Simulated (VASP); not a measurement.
A run of VASP 6.6.1:

File INCAR:

```
PREC = Accurate
ENCUT = 500
EDIFF = 1E-6
ISMEAR = 0
SIGMA = 0.1
LREAL = F
LASPH = T
NELM = 80
ALGO = Normal
ISIF = 2
LWAVE = F
LCHARG = F
GGA = PS
```

The input KPOINTS:

```
Automatic mesh
0
Gamma
  10 10 10
```

File POSCAR:

```
Hf4N3
1.0
    1.5872708487      0.9164112518     10.5359387838
   -1.5872708487      0.9164112518     10.5359387838
    0.0000000000     -1.8328225035     10.5359387838
Hf N
4 3
Direct
    0.7935794000      0.7935794000      0.7935794000
    0.2092933500      0.2092933500      0.2092933500
    0.6249975400      0.6249975400      0.6249975400
    0.3743660400      0.3743660400      0.3743660400
    0.0857838000      0.0857838000      0.0857838000
    0.9980629700      0.9980629700      0.9980629700
    0.4989168800      0.4989168800      0.4989168800
```

Potentials or basis: VASP PAW PBE potentials, release 64 (Hf, N).

Launch:

```bash
$ cat potpaw_PBE.64/Hf/POTCAR potpaw_PBE.64/N/POTCAR > POTCAR
$ mpirun -np 1 vasp_std > vasp.out
```

Hardware: 1 thread of AMD EPYC 9R45 96-Core Processor (Zen 5), on a shared host.

**Question.** How long does it take, and how much memory?

**Answer.** Wall time 24 min on 1 thread of AMD EPYC 9R45 96-Core Processor (Zen 5), with other jobs on the host, peak memory 0.93 GiB. Counts: scf iterations 15, k points 116.
